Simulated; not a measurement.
Take a crystal in which Mo has been replaced by Ru on all its sites, with the cell rescaled by a rough guess (in some cases also distorted within its space group) and nothing relaxed:

```xyz
2
Lattice="1.3398 0.7735 4.5531 -1.3398 0.7735 4.5531 0.0000 -1.5471 4.5531" Properties=species:S:1:pos:R:3 pbc="T T T"
Ru    0.0000    0.0000    0.0000
Pd    0.0000    0.0000    6.8297
```

Method: DFT PBEsol, scalar-relativistic, plane waves, PAW.

Plane waves to 420 eV, a k mesh through Γ of 18×18×18 on the computed 2-atom cell and Gaussian smearing (0.10 eV); no spin polarisation.

Q: What pressure does the cell carry?

A: The pressure is -4.4 GPa (positive in compression), so the cell would contract.

Q: Is it a metal on this mesh?

A: Yes, a band crosses the Fermi level.

Q: What is its energy against the elements in their standard states?

A: +0.232 eV/atom at this unrelaxed geometry, with the elements in the same functional.

Timing: 3 timed runs behind this took 1.6 to 39 s of wall time each, on 1 to 4 threads (processor not recorded). Of these: PBEsol single point, 39 s on one thread. The program was a development build.
